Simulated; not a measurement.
**CHF3 (trifluoromethane): levels of theory compared**

Wanted: a comparison of 6 runs (UHF/STO-3G, B3LYP/STO-3G, SVWN5/STO-3G, r2SCAN/STO-3G, r2SCAN0/STO-3G, UMP2/STO-3G) of CHF3 (trifluoromethane). 

Program for the calculation: unnamed code.

40 further runs of the same task are left out: 6 that didn't finish, 34 set aside as unsound or not needed.

**Experimental background.**

Trifluoromethane (CHF₃), free molecule: measured properties

The values refer to the CHF₃ molecule in the gas, except for one set of distances and angles taken in the dense fluid. The rotational constant perpendicular to the symmetry axis is 10348.74 MHz, from a compilation of rotational spectroscopy [11]. Reference works give the electric dipole moment as 1.651 D [10], 1.65 D [9] and 5.51 × 10⁻³⁰ C m [8], which are the same value within rounding.

For the geometry, an earlier gas-phase electron diffraction experiment, quoted in a later paper, gave C–F = 1.3284 ± 0.0031 Å, H–C = 1.091 ± 0.014 Å and an F–C–F angle of 108.58 ± 0.44° [6]. A compiled value of that angle is 108.6° [7].

The later paper itself combined neutron and hard X-ray diffraction on the fluid around its critical point, at tens of bar and between about 25 and 60 °C. It found C–F = 1.327 Å and H–C = 1.088 Å, with nonbonded distances of 2.153 Å for F···F and 1.995 Å for H···F [6]. Both bond lengths agree with the electron diffraction results within the uncertainties of the latter. The angles in the fluid, F–C–F = 108.4° and H–C–F = 111.0°, were not refined directly but derived from the maxima of the distance distributions [6]. The H–C–F angle is about half a degree wider than exact threefold symmetry would allow with that F–C–F angle, so the two are better not imposed together on a rigid model.

The compiled first ionisation energy is 13.86 eV [1]. X-ray photoelectron spectroscopy of the free molecule gives core-level binding energies of 299.1 ± 0.2 eV for C 1s, from work of 1970, and 694.1 ± 0.2 eV for F 1s [5]. The mean static polarisability, obtained from the dielectric constant, is 3.97 × 10⁻⁴⁰ C² m² J⁻¹ [8]; it includes the vibrational (atomic) contribution and is therefore larger than a purely electronic polarisability.

Two compiled standard enthalpies of formation of the gas, −697.51 kJ/mol [2] and −695.4 kJ/mol [4], differ by 2.1 kJ/mol. The CF₃ deformation ν₃ is listed at 697 cm⁻¹ [12], an old value but close to the modern one of roughly 700 cm⁻¹.

The remaining values are doubtful. An older compiled heat of formation, −164.5 kcal/mol [3], is some 7 to 9 kJ/mol less negative than the two above. The atomisation enthalpy from the same work, 444.6 kcal/mol [3], is tied to that heat of formation and is therefore likely to be about 2 kcal/mol too small. Zero-point energy, roughly 16 kcal/mol in this molecule, also lowers the atomisation enthalpy relative to a static electronic calculation. The C–F stretching mode ν₂ is listed at 1117 cm⁻¹ [12], an old value well below the modern one of roughly 1140 cm⁻¹, and is a poor reference for a computed frequency.

Sources

[1] a printed reference work, on gas-phase proton affinities and ionisation energies
[2] a printed reference work, on standard thermodynamic data of inorganic and organic substances
[3] a printed reference work, on atomization energies and formation heats of organic molecules
[4] a printed reference work, on standard thermodynamic properties of carbon compounds
[5] a printed reference work, on core-level binding energies of small gas molecules
[6] "The structure of fluid trifluoromethane and methylfluoride" (2000, arXiv:cond-mat/0006157)
[7] a printed reference work, on bond angles and electron pair repulsion in molecules
[8] a printed reference work, on molecular polarisabilities and hyperpolarisabilities of small molecules
[9] a printed reference work, on gas-phase electric dipole moments of small molecules
[10] a printed reference work, on electric dipole moments of small molecules
[11] a printed reference work, on rotational energy levels of symmetric rotor molecules
[12] a printed reference work, on photoelectron spectra of fluoromethanes and halogenated ethane

The runs below aren't set against these values.

## (1) Starting point

CHF3 has 5 atoms, charge 0, and is taken as a singlet. SMILES: `FC(F)F`. The C2–F1 distance was set to 2.663 Å, away from the relaxed value. At this shape a bond of the SMILES string is far longer than usual.

Bond lengths: C2–F3 1.331 Å, C2–F4 1.331 Å, C2–H5 1.093 Å. Angles: F3–C2–F4 108.5°, F3–C2–H5 110.4°, F4–C2–H5 110.4°.

## (2) A single-point energy at UHF/STO-3G (run 1)

The input, in.yaml:

```yaml
crystal:
  periodic: [false, false, false]
  atoms:
    - {symbol: F, position_ang: [-1.356822, -0.715772, 2.151594]}
    - {symbol: C, position_ang: [0.019500, 0.056360, 0.006820]}
    - {symbol: F, position_ang: [1.047350, -0.773770, -0.157470]}
    - {symbol: F, position_ang: [-0.772570, -0.035090, -1.059420]}
    - {symbol: H, position_ang: [0.374370, 1.082210, 0.130870]}
basis:
  gaussian: {orbitals: STO-3G}
accuracy: high
magnetization: {spin_polarized: true}
hamiltonian: {xc: hf}
```

Launch:

```bash
$ dft run in.yaml --threads 1 --pin off --max-ram 3480MiB --events-out events.jsonl --progress --plain --runs-dir runs
```

Log:

```text
Warning: RAYON_NUM_THREADS=1 ignored (pool sized by the plan → 1); use --threads N
Functional definition: HF
  name "HF"
  exchange = exact_x
  correlation = 0
363 factors; integrals over basis functions are off by at most 4.8e-8 eV
mean field evaluation 1: about -9016.8160 eV, gradient 2.5e1 eV
mean field evaluation 2: about -9016.9051 eV, gradient 2.5e1 eV
mean field evaluation 4: about -9025.2604 eV, gradient 1.1e1 eV
mean field evaluation 8: about -9027.6219 eV, gradient 1.1e-1 eV
mean field evaluation 16: about -9027.6128 eV, gradient 2.3e-3 eV
mean field evaluation 32: about -9028.7711 eV, gradient 7.2e0 eV
mean field evaluation 64: about -9033.7977 eV, gradient 2.4e-1 eV
mean field evaluation 96: about -9033.7711 eV, gradient 5.5e-2 eV
mean field evaluation 128: about -9033.3680 eV, gradient 4.7e0 eV
mean field evaluation 160: about -9033.7926 eV, gradient 6.5e-1 eV
mean field evaluation 192: about -9020.4024 eV, gradient 2.8e0 eV
mean field evaluation 224: about -9027.6128 eV, gradient 1.7e-6 eV
mean field -9033.79816413 eV, -331.9859592036 hartree, gradient 3.5e-8 eV, S^2 0.992962; 7 other end points of the search recorded, 0 dependent functions left out
reference -9033.79816413 eV, -331.9859592036 hartree; 17, 17 occupied and 4, 4 virtual orbitals, 363 factors
Total energy: -9033.79816413 eV, -331.9859592036 hartree
```

It took 0.36 s on 1 thread of Arm Neoverse V2, shared host.

## (3) A single-point energy at B3LYP/STO-3G (run 2)

The input, input.yaml:

```yaml
crystal:
  periodic: [false, false, false]
  atoms:
    - symbol: F
      position_ang: [-1.356822, -0.715772, 2.151594]
    - symbol: C
      position_ang: [0.019500, 0.056360, 0.006820]
    - symbol: F
      position_ang: [1.047350, -0.773770, -0.157470]
    - symbol: F
      position_ang: [-0.772570, -0.035090, -1.059420]
    - symbol: H
      position_ang: [0.374370, 1.082210, 0.130870]
basis:
  gaussian:
    orbitals: STO-3G
hamiltonian:
  xc: {name: B3LYP}
accuracy: high
```

Launch:

```bash
$ dft run input.yaml --threads 1 --pin off --max-ram 3480MiB --events-out events.jsonl --progress --plain --runs-dir runs
```

Log:

```text
Warning: RAYON_NUM_THREADS=1 ignored (pool sized by the plan → 1); use --threads N
Functional definition: B3LYP
  name "B3LYP"
  parameter a0 = 0.2
  parameter ax = 0.72
  parameter ac = 0.81
  exchange = (1 - a0 - ax)*slater_x + ax*b88_x + a0*exact_x
  correlation = (1 - ac)*vwn_rpa_c + ac*lyp_c
363 factors; integrals over basis functions are off by at most 4.8e-8 eV
mean field evaluation 1: about -9055.0429 eV, gradient 2.4e1 eV
mean field evaluation 2: about -8654.7995 eV, gradient 6.8e1 eV
mean field evaluation 4: about -9055.8239 eV, gradient 1.8e1 eV
mean field evaluation 8: about -9055.8491 eV, gradient 1.9e1 eV
mean field evaluation 16: about -9065.5162 eV, gradient 7.9e-3 eV
mean field -9065.51620872 eV, -333.1515758430 hartree, gradient 6.5e-8 eV, S^2 0.000000; 0 other end points of the search recorded, 0 dependent functions left out
reference -9065.51622823 eV, -333.1515765598 hartree; 17, 17 occupied and 4, 4 virtual orbitals, 363 factors
Total energy: -9065.51622823 eV, -333.1515765598 hartree
```

It took 1.2 s on 1 thread of Arm Neoverse V2, shared host; peak memory 0.096 GiB.

Runs 3 to 5 aren't shown in full; the table further down has their settings and results.

## (4) A single-point energy at UMP2/STO-3G (run 6)

The input, molecule.yaml:

```yaml
crystal:
  periodic: [false, false, false]
  atoms:
    - {symbol: F, position_ang: [-1.356822, -0.715772, 2.151594]}
    - {symbol: C, position_ang: [0.019500, 0.056360, 0.006820]}
    - {symbol: F, position_ang: [1.047350, -0.773770, -0.157470]}
    - {symbol: F, position_ang: [-0.772570, -0.035090, -1.059420]}
    - {symbol: H, position_ang: [0.374370, 1.082210, 0.130870]}
basis:
  gaussian:
    orbitals: STO-3G
accuracy: high
correlation:
  method: mp2
  frozen_orbitals: {C: 1, F: 1, H: 0}
magnetization:
  spin_polarized: true
```

Launch:

```bash
$ dft run molecule.yaml --threads 1 --pin off --max-ram 3480MiB --events-out events.jsonl --progress --plain --runs-dir runs
```

Log (excerpt; [...] marks lines left out):

```text
Warning: RAYON_NUM_THREADS=1 ignored (pool sized by the plan → 1); use --threads N
Functional definition: HF
  name "HF"
[...]
363 factors; integrals over basis functions are off by at most 4.8e-8 eV
[...]
mean field -9033.79816413 eV, -331.9859592036 hartree, gradient 3.5e-8 eV, S^2 0.992962; 14 other end points of the search recorded, 0 dependent functions left out
4 core orbitals not correlated: weight in the atoms' cores, before any rotation towards them, 1.000 or more for the frozen orbitals, at most 0.000 for the correlated occupied ones
reference -9033.79816413 eV, -331.9859592036 hartree; 13, 13 occupied and 4, 4 virtual orbitals, 363 factors
second order -1.99917398 eV of doubles, -0.00000000 eV of singles
Total energy: -9035.79733811 eV, -332.0594274922 hartree
```

Run time: 0.5 s. Hardware: 1 thread of Arm Neoverse V2, shared host.

## (5) Overview of the runs

| run | level | frozen core orbitals | energy (Eh) | wall time |
| --- | --- | --- | --- | --- |
| 1 | UHF/STO-3G | – | -331.985959 | 0.36 s |
| 2 | B3LYP/STO-3G | – | -333.151577 | 1.2 s |
| 3 | SVWN5/STO-3G | – | -330.876878 | 0.66 s |
| 4 | r2SCAN/STO-3G | – | -333.102859 | 2.6 s |
| 5 | r2SCAN0/STO-3G | – | -333.053382 | 2.6 s |
| 6 | UMP2/STO-3G | 4 | -332.059427 | 0.5 s |

## (6) Results

```
                                          quantity          value
                               run 6: total energy  -332.05943 Eh
run 6: correlation energy (4 core orbitals frozen)      -73.5 mEh
          run 6: ⟨S²⟩ of the reference determinant          0.993
```

In words: Totals of different functionals can't be ranked against each other. In runs 1, 2, 3, 4, 5, 6 the basis is minimal, so the values are rough. In runs 2, 3, 4, 5 a closed-shell determinant meets a far-stretched bond, which it describes badly. Spin contamination of the reference: run 1 ⟨S²⟩ = 0.99, run 6 ⟨S²⟩ = 0.99. Where it is this large, the reference is a mixture of spin states, and values that rest on it are in doubt. All runs together took 7.9 s, the longest 2.6 s.
